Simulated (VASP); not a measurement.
Wanted: the native input for a VASP 6.6.1 run.

| Quantity | Value |
| --- | --- |
| Task | relaxation of cell and atoms |
| Functional | PBE |
| Potentials or basis | VASP PAW PBE potentials, release 64 (Mg, Se) |
| Cutoff | 520 eV |
| k mesh | 8 × 8 × 8 |
| Occupations | gaussian, width 0.03 eV |
| Spin | no spin polarisation |
| Further INCAR settings | ALGO = Normal; EDIFF = 1e-07; IBRION = 2; POTIM = 0.3; EDIFFG = -0.005; NSW = 60; ISIF = 3 |

The structure of MgSe lies in POSCAR:

```
MgSe                                    
1.0
    0.0000000000      2.7520764198      2.7520764198
    2.7520764198      0.0000000000      2.7520764198
    2.7520764198      2.7520764198      0.0000000000
  Mg              Se            
     1     1
Direct
     0.0000000000000000    0.0000000000000000    0.0000000000000000
     0.5000000000000000    0.5000000000000000    0.5000000000000000
```

These files were run (other wordings do the same):

INCAR

```
SYSTEM = MgSe
  PREC = Accurate
  ENCUT = 520
  EDIFF = 1E-7
  ISMEAR = 0
  SIGMA = 0.03
  LREAL = .False.
  LASPH = .True.
  NELM = 120
  ALGO = Normal
  ISIF = 3
  LWAVE = .False.
  LCHARG = .False.
  GGA = PE
  IBRION = 2
  NSW = 60
  EDIFFG = -0.005
  POTIM = 0.3
```

KPOINTS

```
regular mesh
0
Gamma
  8 8 8
  0 0 0
```

Potentials or basis: VASP PAW PBE potentials, release 64 (Mg, Se).

Launch:

```sh
$ cat potpaw_PBE.64/Mg/POTCAR potpaw_PBE.64/Se/POTCAR > POTCAR
$ mpirun -np 1 vasp_std > vasp.out
```

Results of the run:

| Item | Value |
| --- | --- |
| Pressure after relaxing | 0.0 GPa |
| Band gap on the k mesh | 1.75 eV, indirect (least direct gap 2.40 eV) |

Caveat: the relaxation stopped at its first step, so nothing moved.

Run time: 7 s on 1 thread of AMD EPYC 9R45 96-Core Processor (Zen 5), with other jobs on the host, peak memory 0.14 GiB.
